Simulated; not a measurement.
EuNi2As2:

```xyz
5
Lattice="-2.0437 2.0437 5.0634 2.0437 -2.0437 5.0634 2.0437 2.0437 -5.0634" Properties=species:S:1:pos:R:3 pbc="T T T"
Eu    0.0000    0.0000    0.0000
As    0.0000    0.0000    3.6922
As    0.0000    0.0000    6.4346
Ni    2.0437    0.0000    2.5317
Ni    0.0000    2.0437    2.5317
```

The cell is a database's computed one.

Base run:

```yaml
Program: an electronic-structure code
Functional: PBE
Potentials_or_basis: built-in PAW
Cutoff: "420 eV (not typed: the program's choice for these potentials)"
k_mesh: 8 × 8 × 8
Occupations: fermi-dirac, width 0.05 eV
Spin: collinear spin, ferromagnetic start
Starting_moments: "[5.2888888889, 0.0, 0.0, 0.7555555556, 0.7555555556] μB"
Fixed_moment: 6.8 μB
```

Its results: pressure 1.9 GPa; site moments Eu +6.67; As -0.01; Ni -0.01 μB; largest force 0.320 eV/Å.

The run is repeated on the same cell with these changes: fixed moment from 6.8 μB to 9 μB; moments at the start from [5.29, 0.0, 0.0, 0.76, 0.76] to [7.0, 0.0, 0.0, 1.0, 1.0]. What comes out?

Pressure 4.7 GPa; site moments Eu +6.86; As +0.11; Ni +0.62 μB; largest force 0.246 eV/Å.

Caveats: the total moment is fixed, so each spin has its own Fermi level; the thresholds are loose for stress.

Time and hardware: of two timed runs behind this (PBE single point; inputs of 5 atoms), the shorter needed 35 s of wall time and the longer 68 s, on 2 threads of Arm Neoverse V1. Launch command: `dft run input.yaml --threads 2 --pin off --max-ram 5632MiB --backend cpu --events-out ev --progress --plain --runs-dir out`. The hosts were shared, so the times are rough. The program was a development build.
